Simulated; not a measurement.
GaP (P6_3mc) from a database structure, relaxed with r2SCAN in a plane-wave code. The symmetry is P6_3mc (No. 186, hexagonal); a = 3.842 Å, c = 6.337 Å in the conventional setting, 20.25 Å³ an atom. Ga has 4 P at 2.36–2.37 Å; P has 4 Ga at 2.36–2.37 Å.

The axes x, y and z are those of this cell:
```
CELL_PARAMETERS angstrom
3.84212 0.00000 0.00000
-1.92106 3.32737 0.00000
0.00000 0.00000 6.33696
ATOMIC_POSITIONS crystal
Ga 0.66667 0.33333 0.50009
Ga 0.33333 0.66667 0.00009
P 0.66667 0.33333 0.87391
P 0.33333 0.66667 0.37391
```

Unstrained: The PBE gap is direct at Γ: 1.371 eV. With r2SCAN the gap is 1.740 eV and direct, at Γ. The HSE06 gap is direct at Γ: 2.175 eV. Meshes: PBE 12×12×4, r2SCAN 12×12×4, HSE06 6×6×4. Strains are changes of length per length. After each strain the atoms were relaxed again with r2SCAN within the symmetry that the strain leaves, so tilts or polar shifts that break it weren't tested; points keep the names that they have in the unstrained zone. No spin polarisation and no zero-point or thermal motion.

(1) For epitaxial +4.31 % in the xy plane, how far does the free direction move, and what happens to the gap?

(2) Apply biaxial +3.21 % in x and y, z held. How far does the gap move, against the unstrained cell?

(3) Estimate what isotropic +0.4 % on every length does to the gap.

(4) Estimate what isotropic -4.74 % on every length does to the gap.

(5) Order the strained cells by their HSE06 gap, smallest first.
A. isotropic -4.74 % on every length
B. isotropic +0.4 % on every length
C. epitaxial +4.31 % in the xy plane
D. biaxial +3.21 % in x and y, z held

## Answers

(1) The normal strain at zero normal stress is -1.34 %, 0.31 of the in-plane strain with the sign turned. PBE: the gap goes from 1.371 to 0.584 eV (-0.787 eV); with r2SCAN the top three valence levels at Γ, grouped 2+1 from the top over 195 meV, become 1+2 over 109 meV. r2SCAN: the gap goes from 1.740 to 0.897 eV (-0.843 eV). HSE06: the gap goes from 2.175 to 1.323 eV (-0.852 eV).

(2) PBE: the gap goes from 1.371 to 0.925 eV (-0.446 eV); least and direct gap lie within 0.04 eV, so its kind isn't settled; with r2SCAN the top three valence levels at Γ, grouped 2+1 from the top over 195 meV, become 1+2 over 2 meV. r2SCAN: the gap goes from 1.740 to 1.259 eV (-0.481 eV); least and direct gap lie within 0.04 eV, so its kind isn't settled. HSE06: the gap goes from 2.175 to 1.680 eV (-0.495 eV). The r2SCAN energy rises by 27.0 meV an atom.

(3) PBE: the gap goes from 1.371 to 1.341 eV (-0.030 eV). r2SCAN: the gap goes from 1.740 to 1.706 eV (-0.034 eV). HSE06: the gap goes from 2.175 to 2.140 eV (-0.035 eV). The r2SCAN energy rises by 0.8 meV an atom.

(4) PBE: the gap goes from 1.371 to 1.276 eV (-0.095 eV); it turns from direct (Γ) to indirect (Γ → M); with r2SCAN the top three valence levels at Γ, grouped 2+1 from the top over 195 meV, become 2+1 over 270 meV. r2SCAN: the gap goes from 1.740 to 1.537 eV (-0.203 eV); it turns from direct (Γ) to indirect (Γ → M). HSE06: the gap goes from 2.175 to 1.964 eV (-0.211 eV); it turns from direct (Γ) to indirect (Γ → M). The r2SCAN energy rises by 131.4 meV an atom.

(5) C (1.32 eV), D (1.68 eV), A (1.96 eV), B (2.14 eV).

The meshes of the hybrids are coarse, so their gaps aren't converged to the digits shown.

The splittings at Γ are without spin-orbit coupling, which regroups them where it is of like size or larger.

Wall-clock times with 4 atoms in the input: PBE single point (5 runs), 2.5 to 3 s each; r2SCAN single point (5 runs), 5.7 to 6.8 s each; HSE06 single point (5 runs), 55 to 68 s each. They ran on 4 threads of Arm Neoverse V2. Launch command: `dft run input.yaml --threads 4 --pin off --max-ram 4608MiB --backend cpu --events-out ev --progress --plain --runs-dir out`. Each time covers all that its run computed. The hosts were shared with other jobs. The program was a development build.
